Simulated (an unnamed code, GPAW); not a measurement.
This is a calculation of TiMo for GPAW 26.7.0 (ASE script). Atoms were shifted at random by some hundredths of an Å from the given cell, which wasn't relaxed again for these runs. The cell comes from a database or a generator and needn't be the stable form of this composition.

run.py

```python
from ase import Atoms
from ase.dft.bandgap import bandgap
from ase.io import write
from ase.units import GPa
from gpaw import GPAW, PW, setup_paths

setup_paths.insert(0, '.')

atoms = Atoms(['Mo', 'Ti'],
              cell=[[1.593572, -2.3604228448, 0.0],
                    [1.593572, 2.3604228448, 0.0],
                    [0.0, 0.0, 4.2507215034]],
              scaled_positions=[[0.00842, 0.004807, 0.005631],
                                [0.50073, 0.49163, 0.498879]],
              pbc=True)

calc = GPAW(mode=PW(600),
            xc='PBEsol',
            kpts={'size': (10, 10, 6), 'gamma': True},
            occupations={'name': 'fermi-dirac', 'width': 0.05},
            nbands=26,
            convergence={'density': 1e-05, 'energy': 1e-05},
            maxiter=150,
            txt='gpaw.txt')
atoms.calc = calc
energy = atoms.get_potential_energy()
forces = atoms.get_forces()
stress = atoms.get_stress()
calc.write('gs.gpw')
write('result.traj', atoms)
print(f'Energy: {energy:.6f} eV')
print('Forces (eV/A):')
print(forces.round(4))
print('Stress (GPa):', (stress / GPa).round(3))
print('Fermi level:', round(calc.get_fermi_level(), 4), 'eV')
print(f'Gap: {bandgap(calc)[0]:.4f} eV, direct: {bandgap(calc, direct=True)[0]:.4f} eV')
```

Potentials or basis: PAW data sets generated in the run's folder for this functional, pw.

Launch:

```sh
$ gpaw-setup -f PBEsol Mo Ti
$ OMP_NUM_THREADS=1 python run.py
```

Question: Set up the same calculation for the unnamed code. Potentials or basis there: all-electron LAPW, scalar-relativistic.

Answer: As run (cutoffs and basis follow the program's own potentials, and thresholds, step limits or extra output files can differ):

The input input.yaml:

```yaml
crystal:
  lattice:
    - [1.593572, -2.3604228448, 0.0]
    - [1.593572, 2.3604228448, 0.0]
    - [0.0, 0.0, 4.2507215034]
  atoms:
    - { symbol: Mo, position: [0.00842, 0.004807, 0.005631] }
    - { symbol: Ti, position: [0.50073, 0.49163, 0.498879] }
kpoints:
  mp_grid: { grid: [10, 10, 6] }
scf:
  occupations: { method: fermi_dirac, width: 0.05 }
hamiltonian:
  xc: pbesol
  pseudopotentials: { kind: all_electron, lapw: { basis_error: 0.001 } }
output:
  forces: true
  stress: true
  eigenvalues: true
  populations: true
```

Potentials or basis: all-electron LAPW, scalar-relativistic.

Run with:

```sh
$ dft run input.yaml --threads 1 --pin off --max-ram 3072MiB --backend cpu --events-out ev --progress --plain --runs-dir out
```

Both were run:

|  | GPAW | unnamed code |
| --- | --- | --- |
| Pressure | -6.7 GPa | -6.5 GPa |
| Largest force | 0.252 eV/Å | 0.249 eV/Å |

Where the unnamed code's input types no cutoff or centring, it takes its own default and a Γ-centred mesh.

Pressure is positive in compression.

Wall-clock times with 2 atoms in the input: PBEsol single point in the unnamed code, 1.8 min on one thread of AMD EPYC 7R43 (Zen 3). The times give a sense of scale. The hosts were shared with other jobs. The unnamed code was a development build.
